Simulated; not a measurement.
A plane-wave DFT run (scalar-relativistic PAW potentials unless the input names others): input and command.

```yaml
crystal:
  lattice:
    - [-2.8436137418, 2.8436137418, 5.2485579018]
    - [2.8436137418, -2.8436137418, 5.2485579018]
    - [2.8436137418, 2.8436137418, -5.2485579018]
  atoms:
    - { symbol: Cd, position: [0.75, 0.25, 0.5] }
    - { symbol: Cd, position: [0.0, 0.0, 0.0] }
    - { symbol: Si, position: [0.5, 0.5, 0.0] }
    - { symbol: Si, position: [0.25, 0.75, 0.5] }
    - { symbol: P, position: [0.875, 0.8281283, 0.4531283] }
    - { symbol: P, position: [0.1718717, 0.625, 0.0468717] }
    - { symbol: P, position: [0.375, 0.4218717, 0.5468717] }
    - { symbol: P, position: [0.5781283, 0.125, 0.9531283] }
basis:
  ecutwfc: 420
kpoints:
  mp_grid: { grid: [8, 8, 8] }
hamiltonian:
  xc: pbe
scf:
  occupations: { method: fermi_dirac, width: 0.3 }
  n_extra_bands: 0
  max_iter: 75
output:
  forces: true
  eigenvalues: true
  stress: true
relax:
  adjacent_minimum: "off"
  f_tol: 0.005
  max_steps: 80
  cell: { stress_tol: 0.05 }
```

```bash
dft run input.yaml --threads 4 --pin off --max-ram 8192MiB --backend cpu --events-out ev --progress --plain --runs-dir out
```

Task: What will the program do with this input?

Result: The program refuses it, because of too few bands (scf.n_extra_bands: not typed → 0). Also changed, but not at fault: scf.occupations: {"method": "gaussian", "width": 0.02} → {"method": "fermi_dirac", "width": 0.3}. With the sound run's settings it is accepted.

Abridged log:
```
Error: inconsistent input (scf.n_extra_bands, scf.occupations.method): n_bands = 34 leaves no empty band above the 34 bands per channel that the deck's 68 electrons occupy, and the occupations search for the Fermi level (a smearing at a finite width, or tetrahedra): a level found among occupied bands alone can fill a metal as an insulator; raise scf.n_extra_bands until at least 35 bands are solved (omitted, it auto-derives to 46) (see scf.n_extra_bands in the input reference)
```